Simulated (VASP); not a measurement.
Runs of VASP 6.6.1 on InCo3N. The structure is cubic, space group Pm-3m (No. 221). Conventional cell: a = 3.827 Å, b = 3.827 Å, c = 3.827 Å, α = 90.00°, β = 90.00°, γ = 90.00°. Around In (site symmetry m-3m) lie 12 Co at 2.71 Å. Around Co (site symmetry 4/mmm) lie 2 N at 1.91 Å. N (site symmetry m-3m) has 6 Co at 1.91 Å as nearest neighbours. The cell comes from a database or a generator and needn't be the stable form of this composition.

```csv
level,pressure (GPa),moment (μB)
RPBE,8.5,2.87
revPBE,7.1,2.83
TB-mBJ,-,(a)
r2SCAN,(c),3.35
SCAN,-1.7,(b)
```

Alike in all rows: task band structure; potentials or basis VASP PAW PBE potentials, release 64 (In_d, Co, N); spin collinear, ferromagnetic start; cell as given; k mesh 5 × 5 × 5; cutoff (eV) 520; smearing fermi-dirac 0.05 eV.

**Question.** Fill in the values left out.

**Answer.** (a) 3.50; (b) 3.48; (c) 0.0.

Caveats: the PAW data sets were made with another functional, which shifts forces and pressure a little.

Runs at the PBE level aren't shown here.

Timing: 5 timed runs behind this (inputs of 5 atoms) needed 1.9 to 6.8 min of wall time each (median 6 min), on one MPI rank of Intel Xeon Platinum 8259CL (Skylake/Cascade Lake). Among them: revPBE band structure, 1.9 min; TB-mBJ band structure, 6.8 min. Each time covers all that its run computed. The hosts were shared with other jobs.
